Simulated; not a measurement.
# Trends among crystals of one structure type (Fm-3m)

All 4 crystals share space group Fm-3m (No. 225) and the same kinds of sites, 2 atoms in the primitive cell. They are database entries and needn't be the stable phases. The set is a selection: crystals with gaps under 0.25 eV or edges off the refined points were left out. Cells are relaxed by PAW under the functional.

Quantity: Kohn-Sham band edges (generalised Kohn-Sham for r²SCAN; the gap between refined extrema, the direct gap on the fine mesh). Level: r²SCAN, all-electron LAPW, scalar-relativistic.

```json
{"crystal": "NaI", "cell (conventional)": "a = 6.467 Å", "fine k mesh": "10×10×10", "smearing (eV)": "none"}
{"crystal": "MgO", "cell (conventional)": "a = 4.204 Å", "fine k mesh": "16×16×16", "smearing (eV)": "none"}
{"crystal": "CaO", "cell (conventional)": "a = 4.795 Å", "fine k mesh": "14×14×14", "smearing (eV)": "none"}
{"crystal": "SrO", "cell (conventional)": "a = 5.161 Å", "fine k mesh": "14×14×14", "smearing (eV)": "none"}
```

Problem. Rank them by electron conductivity mass, lowest first.
A. MgO
B. SrO
C. CaO
D. NaI

Solution. D (0.282 mₑ), A (0.364 mₑ), B (0.515 mₑ), C (0.564 mₑ).

All values:

```
crystal  gap (eV)  least direct gap (eV)  electron conductivity mass (mₑ)  ε∞ without local fields (PAW)
    NaI      4.44                   4.44                            0.282                           3.42
    MgO      5.69                   5.69                            0.364                           2.96
    CaO      4.20                   4.57                            0.564                           3.56
    SrO      3.80                   3.88                            0.515                           3.58
```

Caveats: no spin-orbit coupling on heavy atoms (NaI, SrO); semilocal gaps are low, and light masses and ε∞ follow the gap.

Cost: 12 timed runs behind this (inputs of 2 atoms) needed 4.2 to 73 s of wall time each (median 28 s), on one thread of various Arm Neoverse and Intel Xeon processors. Launch command: `dft run input.yaml --threads 1 --pin off --max-ram 3072MiB --backend cpu --events-out ev --progress --plain --runs-dir out`. The hosts were shared, so the times are rough. The program was a development build.
